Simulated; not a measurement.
# Trial inputs on Mn$_{3}$PdN

The reference input for the program (plane-wave DFT with PAW):

```yaml
crystal:
  lattice:
    - [3.979, 0.0, 0.0]
    - [0.0, 3.979, 0.0]
    - [0.0, 0.0, 3.979]
  atoms:
    - { symbol: Mn, position: [0.0, 0.5, 0.5], spin: 4.0 }
    - { symbol: Mn, position: [0.5, 0.0, 0.5], spin: 4.0 }
    - { symbol: Mn, position: [0.5, 0.5, 0.0], spin: 4.0 }
    - { symbol: Pd, position: [0.0, 0.0, 0.0] }
    - { symbol: "N", position: [0.5, 0.5, 0.5] }
basis:
  ecutwfc: 420
kpoints:
  mp_grid: { grid: [4, 4, 4] }
hamiltonian:
  xc: pbe
scf:
  occupations: { method: gaussian, width: 0.1 }
  lower_state_search: "off"
output:
  forces: true
  stress: true
  eigenvalues: true
  populations: true
magnetization:
  spin_polarized: true
```

Command:

```bash
dft run input.yaml --threads 1 --pin off --max-ram 1331MiB --backend cpu --events-out ev --progress --plain --runs-dir out
```

The run converges in 13 SCF iterations on 10 irreducible k-points: pressure -2.07 GPa, no gap, cell moment 10.43 μB.

Settings here are deliberately varied, not converged. Each trial's input is given as a difference from the reference's; energies are extrapolated to zero smearing where there is one, and pressure is positive in compression. Charged cells sit in a uniform background, and their pressures hang on that convention.

Problem. Trial 1:

```diff
 crystal:
   atoms:
-    - { symbol: Mn, position: [0.0, 0.5, 0.5], spin: 4.0 }
-    - { symbol: Mn, position: [0.5, 0.0, 0.5], spin: 4.0 }
-    - { symbol: Mn, position: [0.5, 0.5, 0.0], spin: 4.0 }
-    - { symbol: Pd, position: [0.0, 0.0, 0.0] }
+    - { symbol: Mn, position: [0.0, 0.5, 0.5], spin: 3.22 }
+    - { symbol: Mn, position: [0.5, 0.0, 0.5], spin: 3.22 }
+    - { symbol: Mn, position: [0.5, 0.5, 0.0], spin: 3.22 }
+    - { symbol: Pd, position: [0.0, 0.0, 0.0], spin: 0.46 }
+total_charge: 2
```

What does the program give?

Solution. The run converges in 17 SCF iterations on 10 irreducible k-points: pressure 24.52 GPa (with the neutralising background of the charged cell), no gap, cell moment 12.21 μB.

Problem. Trial 2:

```diff
 crystal:
   atoms:
-    - { symbol: Mn, position: [0.0, 0.5, 0.5], spin: 4.0 }
-    - { symbol: Mn, position: [0.5, 0.0, 0.5], spin: 4.0 }
-    - { symbol: Mn, position: [0.5, 0.5, 0.0], spin: 4.0 }
-    - { symbol: Pd, position: [0.0, 0.0, 0.0] }
+    - { symbol: Mn, position: [0.0, 0.5, 0.5], spin: 3.22 }
+    - { symbol: Mn, position: [0.5, 0.0, 0.5], spin: 3.22 }
+    - { symbol: Mn, position: [0.5, 0.5, 0.0], spin: 3.22 }
+    - { symbol: Pd, position: [0.0, 0.0, 0.0], spin: 0.46 }
 basis:
-  ecutwfc: 420
+  ecutwfc: "16 Ry"
+  precision: f64
 kpoints:
-  mp_grid: { grid: [4, 4, 4] }
+  mp_grid: { grid: [5, 3, 2] }
 scf:
-  occupations: { method: gaussian, width: 0.1 }
+  occupations: { method: tetrahedron_uncorrected }
```

What does the program give?

Solution. The run converges in 21 SCF iterations on 12 irreducible k-points: energy 4.48 eV per atom above the reference, pressure 10.46 GPa (unreliable at so low a cutoff), no gap, cell moment 10.47 μB. It warns that the printed bands weren't solved further after the SCF; that the cutoff lies under the recommended one, 420 eV for these potentials; that the mesh lowers the symmetry.

Problem. Trial 3:

```diff
 crystal:
   atoms:
-    - { symbol: Mn, position: [0.0, 0.5, 0.5], spin: 4.0 }
-    - { symbol: Mn, position: [0.5, 0.0, 0.5], spin: 4.0 }
-    - { symbol: Mn, position: [0.5, 0.5, 0.0], spin: 4.0 }
+    - { symbol: Mn, position: [0.0, 0.5, 0.5] }
+    - { symbol: Mn, position: [0.5, 0.0, 0.5] }
+    - { symbol: Mn, position: [0.5, 0.5, 0.0] }
 basis:
-  ecutwfc: 420
+  ecutwfc: 460
 kpoints:
-  mp_grid: { grid: [4, 4, 4] }
+  mp_grid: { grid: [1, 1, 1], shift: [0.5, 0.5, 0.5] }
 hamiltonian:
-  xc: pbe
+  xc: lda
 scf:
+  max_iter: 30
+  convergence: { dr2_threshold: "1e-5 eV" }
 output:
-  populations: true
 magnetization:
+  initial_magnetization: 2.0
+  spin_locking: { lock_magnetization: hard }
```

What happens?

Solution. The run converges in 26 SCF iterations on 1 irreducible k-point: pressure -23.63 GPa, no gap, cell moment 2.00 μB. It warns that the SCF threshold is loose for the forces; that the SCF threshold is loose for the stress.

Problem. Trial 4:

```diff
 crystal:
   atoms:
-    - { symbol: Mn, position: [0.0, 0.5, 0.5], spin: 4.0 }
-    - { symbol: Mn, position: [0.5, 0.0, 0.5], spin: 4.0 }
-    - { symbol: Mn, position: [0.5, 0.5, 0.0], spin: 4.0 }
-    - { symbol: Pd, position: [0.0, 0.0, 0.0] }
+    - { symbol: Mn, position: [0.0, 0.5, 0.5], spin: 3.22 }
+    - { symbol: Mn, position: [0.5, 0.0, 0.5], spin: 3.22 }
+    - { symbol: Mn, position: [0.5, 0.5, 0.0], spin: 3.22 }
+    - { symbol: Pd, position: [0.0, 0.0, 0.0], spin: 0.46 }
-basis:
-  ecutwfc: 420
+basis: {}
 kpoints:
-  mp_grid: { grid: [4, 4, 4] }
+  mp_grid: { grid: [2, 2, 2] }
 hamiltonian:
+  dispersion: d3bj
+  pseudopotentials: { kind: nc }
 scf:
+  algorithm: direct_min
+  max_iter: 87
```

What does the program give?

Solution. The run converges in 13 SCF iterations on 4 irreducible k-points: at 1306 eV, the cutoff that these potentials take when none is typed, pressure -10.24 GPa, no gap, cell moment 10.00 μB. It warns that the state wasn't tested for a lower one.

Problem. Trial 5:

```diff
 crystal:
   atoms:
-    - { symbol: Mn, position: [0.0, 0.5, 0.5], spin: 4.0 }
-    - { symbol: Mn, position: [0.5, 0.0, 0.5], spin: 4.0 }
-    - { symbol: Mn, position: [0.5, 0.5, 0.0], spin: 4.0 }
-    - { symbol: Pd, position: [0.0, 0.0, 0.0] }
+    - { symbol: Mn, position: [0.0, 0.5, 0.5], spin: 3.22 }
+    - { symbol: Mn, position: [0.5, 0.0, 0.5], spin: 3.22 }
+    - { symbol: Mn, position: [0.5, 0.5, 0.0], spin: 3.22 }
+    - { symbol: Pd, position: [0.0, 0.0, 0.0], spin: 0.46 }
```

What happens?

Solution. The run converges in 17 SCF iterations on 10 irreducible k-points: the reference's energy to 0.01 meV per atom, pressure -2.07 GPa, no gap, cell moment 10.43 μB.

Wall time of the runs with 5 atoms in the input: LDA single point, 4 s; PBE single point (4 runs), 8.7 to 14 s each; PBE+D3(BJ) single point, 34 s. They ran on one thread (processor not recorded). This isn't a like-for-like benchmark. The program was a development build.
